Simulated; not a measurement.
RbFe2As2:

```
Rb As Fe
1.0
    -1.81906    1.81906    7.71132
     1.81906   -1.81906    7.71132
     1.81906    1.81906   -7.71132
Rb As Fe
1 2 2
Direct
  0.00000 0.00000 0.00000
  0.65047 0.65047 0.00000
  0.34953 0.34953 0.00000
  0.25000 0.75000 0.50000
  0.75000 0.25000 0.50000
```

The cell is a database's computed one.

| Property | Result |
| --- | --- |
| Program | unnamed code |
| Task | relaxation of cell and atoms |
| Functional | PBEsol |
| Potentials or basis | built-in PAW |
| Cutoff | 420 eV (not typed: the program's choice for these potentials) |
| k mesh | 10 × 10 × 10 |
| Occupations | fermi-dirac, width 0.05 eV |
| Spin | collinear spin, ferromagnetic start |
| Starting moments | [0.0, 0.0, 0.0, 3.0, 3.0] μB |

At the start: volume 20.41 Å³/atom.

Question: Where does the relaxation end?

Answer: It ends after 8 steps and the volume is 19.73 Å³/atom (-3.3 %); space group I4/mmm (No. 139, to 0.05 Å); moment 1.46 μB per cell.

The path:
| step | energy change (eV) | largest force (eV/Å) | volume (Å³) |
| --- | --- | --- | --- |
| 1 | 0.0000 | 0.9292 | 102.07 |
| 2 | -0.0930 | 0.5888 | 99.68 |
| 3 | -0.1374 | 0.2851 | 97.42 |
| 4 | -0.1471 | 0.0305 | 98.55 |
| 5 | -0.1477 | 0.0065 | 98.60 |
| 6 | -0.1473 | 0.0066 | 98.60 |
| 7 | -0.1474 | 0.0030 | 98.66 |
| 8 | -0.1474 | 0.0030 | 98.66 |

Final structure:
```cif
data_structure
_symmetry_space_group_name_H-M 'P 1'
_symmetry_Int_Tables_number 1
_cell_length_a 7.7187
_cell_length_b 7.7187
_cell_length_c 7.7187
_cell_angle_alpha 152.380
_cell_angle_beta 152.380
_cell_angle_gamma 39.458
_cell_volume 98.66
loop_
_atom_site_label
_atom_site_type_symbol
_atom_site_fract_x
_atom_site_fract_y
_atom_site_fract_z
_atom_site_occupancy
Rb1 Rb 0.00000 0.00000 0.00000 1
As1 As 0.65423 0.65423 0.00000 1
As2 As 0.34577 0.34577 0.00000 1
Fe1 Fe 0.25000 0.75000 0.50000 1
Fe2 Fe 0.75000 0.25000 0.50000 1
```

Caveat: the plane-wave basis is chosen anew once the cell has moved, so the energies of steps on either side of that aren't comparable; only a ferromagnetic start was run, and an antiferromagnetic order may lie lower in energy; the PAW data sets come from PBE, with cores solved anew for the run's functional, which leaves a small shift of forces and pressure.

Time and hardware: the PBEsol cell relaxation behind this (5 atoms in its input) took 5 min on 2 threads of Arm Neoverse V2, with a peak memory of 0.9 GiB. Launch command: `dft run input.yaml --threads 2 --pin off --max-ram 5632MiB --backend cpu --events-out ev --progress --plain --runs-dir out`. The host was shared with other jobs. The program was a development build.
